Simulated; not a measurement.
# Two runs on MnSe

The cell is the one relaxed in the Materials Project (mp-2293), not relaxed further here; entries there can be hypothetical. The listed cell was then made from it by scaling, straining or moving an atom.

First run: DFT, LDA, all-electron PAW with datasets made for the crystal, scalar-relativistic.

Command: `dft run input.yaml --threads 1 --pin off --max-ram 3072MiB --backend cpu --events-out ev --progress --plain --runs-dir out` The run took about 48 s on 1 thread of a shared machine.

```yaml
crystal:
  lattice:
    - [0.0, 2.99949859, 2.99949859]
    - [2.99949859, 0.0, 2.99949859]
    - [2.99949859, 2.99949859, 0.0]
  atoms:
    - { symbol: Mn, position: [0.0, 0.0, 0.0], spin: 4.0 }
    - { symbol: Se, position: [0.75, 0.75, 0.75] }
magnetization:
  spin_polarized: true
kpoints:
  mp_grid: { grid: [10, 10, 10] }
scf:
  occupations: { method: fermi_dirac, width: 0.08 }
hamiltonian:
  xc: lda
  pseudopotentials: { kind: all_electron, datasets: crystal }
output:
  forces: true
  stress: true
  eigenvalues: true
  efg: { contact_densities: true }
```

Result: converged; pressure -6.12 GPa; moment 4.93 μB; 9 SCF iterations.

The input is then changed:

```diff
@@ -12,5 +12,5 @@
   mp_grid: { grid: [10, 10, 10] }
 scf:
-  occupations: { method: fermi_dirac, width: 0.08 }
+  occupations: { method: fermi_dirac, width: 0.3 }
 hamiltonian:
   xc: lda
@@ -21,3 +21,5 @@
   eigenvalues: true
   efg: { contact_densities: true }
+basis:
+  xc_grid: 2
```

(1) What does the second run give?

## Answers

(1) It converged; energy at zero smearing +19.9 meV/atom from the first run; pressure -7.59 GPa; moment 4.56 μB; 9 SCF iterations.
